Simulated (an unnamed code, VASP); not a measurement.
## One calculation of ZrSi, two programs

The input INCAR:

```
ALGO = Normal ; EDIFF = 1E-7
EDIFFG = -0.05 ; ENCUT = 600
GGA = PE ; IBRION = 2
ISIF = 3 ; ISMEAR = 0
LASPH = True ; LCHARG = False
LREAL = False ; LWAVE = False
NELM = 100 ; NSW = 80
PREC = Accurate ; SIGMA = 0.1
```

The input KPOINTS:

```
k-points
0
Gamma
  6 6 6
```

File POSCAR:

```
ZrSi
1.0
    0.0000000000      2.5709067226      2.5709067226
    2.5709067226      0.0000000000      2.5709067226
    2.5709067226      2.5709067226      0.0000000000
Zr Si
1 1
Direct
    0.0000000000      0.0000000000      0.0000000000
    0.5000000000      0.5000000000      0.5000000000
```

Input for the unnamed code:

```yaml
crystal:
  lattice:
    - [0.0, 2.5709067226, 2.5709067226]
    - [2.5709067226, 0.0, 2.5709067226]
    - [2.5709067226, 2.5709067226, 0.0]
  atoms:
    - { symbol: Zr, position: [0.0, 0.0, 0.0] }
    - { symbol: Si, position: [0.5, 0.5, 0.5] }
basis:
  ecutwfc: 420
kpoints:
  mp_grid: { grid: [6, 6, 6] }
hamiltonian:
  xc: pbe
scf:
  occupations: { method: gaussian, width: 0.1 }
output:
  forces: true
  stress: true
  eigenvalues: true
relax:
  adjacent_minimum: "off"
  f_tol: 0.05
  max_steps: 60
  cell: { stress_tol: 0.5 }
```

Alike in both runs: task relaxation of cell and atoms; functional PBE; k mesh 6 × 6 × 6; occupations gaussian, width 0.1 eV; no spin polarisation.

|  | VASP | unnamed code |
| --- | --- | --- |
| version | VASP 6.6.1 | unnamed code |
| potentials or method | VASP PAW PBE potentials, release 64 (Zr_sv, Si) | scalar-relativistic, plane waves, PAW |
| plane-wave cutoff (eV) | 600 | 420 |
| valence electrons in the cell | 16 | 16 |

```tsv
	VASP	unnamed code	unnamed code less VASP
gap on the k mesh at the Fermi level, each at its own relaxed structure (eV)	none	none	-
relaxed volume (Å³/atom)	19.65	19.60	-0.046
relaxed cell length with the largest relative difference (Å)	3.816	3.813	-0.0030
energy change over the relaxation (meV/atom)	-157	-156	+1.3
```

A gap of «none» marks a metal or a gap that the smearing closes.

Caveats: the volume moved by over 15 %.

Cost of the runs:

- unnamed code: 1.2 s of wall time on 1 thread of an Intel Xeon 6975P-C (Granite Rapids), started by `dft run input.yaml --threads 1 --pin off --max-ram 2560MiB --backend cpu --events-out ev --progress --plain --runs-dir out`.

Each run was timed once on a host shared with other jobs, which can slow it. The unnamed code's time covers its whole relaxation, of 3 steps. The unnamed code was a development build.
